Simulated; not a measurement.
Ca3SiO5, one structure, two calculations

Cell: a Materials Project structure (computed, not necessarily an observed phase).

Space group P6_3mc (No. 186); a = 7.2509, c = 5.5578 Å, γ = 120.00°.

```csv
site,Wyckoff,site symmetry,x,y,z
Ca,6c,.m.,0.8490,0.6979,0.2657
Si,2b,3m.,0.6667,0.3333,0.7356
O9,6c,.m.,0.7907,0.5814,0.8356
O10,2a,3m.,0.0000,0.0000,0.0244
O13,2b,3m.,0.6667,0.3333,0.4346
```

One atom of each set is listed.

First run. Computed with an electronic-structure code: DFT, PBE, plane waves and PAW, scalar-relativistic, 420 eV cutoff, Γ-centred 4×4×4 k-points, Fermi–Dirac smearing 0.02 eV.

```
site  V_zz (10²¹ V/m²)     η
  Ca             -2.55  0.49
  Si              0.34  0.00
  O9              3.95  0.16
 O10             -2.30  0.00
 O13              4.58  0.00
```

Second run. The same atoms and settings, except that the functional is r2SCAN and the cutoff is 500 eV.

(1) Given the first result, estimate the second.

Results:

(1) 

| site | V_zz | η | change of V_zz |
| --- | --- | --- | --- |
| Ca | -2.64 | 0.50 | -0.09 |
| Si | 0.36 | 0.00 | +0.02 |
| O9 | 3.78 | 0.16 | -0.17 |
| O10 | -2.50 | 0.00 | -0.20 |
| O13 | 4.60 | 0.00 | +0.02 |

The largest change of V_zz is on O10, from -2.30 to -2.50. In per cent, |V_zz| changes by +3 on Ca, -5 to +9 on O (all sites that start above 0.5).

For the second run: The largest force is 0.4 eV/Å, so the atoms aren't at the calculated equilibrium and relaxing them would move these values.

Run times: of two timed runs behind this (inputs of 18 atoms), the shorter needed 45 s of wall time and the longer 75 s, on one thread of Arm Neoverse V1. Launch command: `dft run input.yaml --threads 1 --pin off --max-ram 2560MiB --backend cpu --events-out ev --progress --plain --runs-dir out`. The hosts were shared, so the times are rough. The program was a development build.
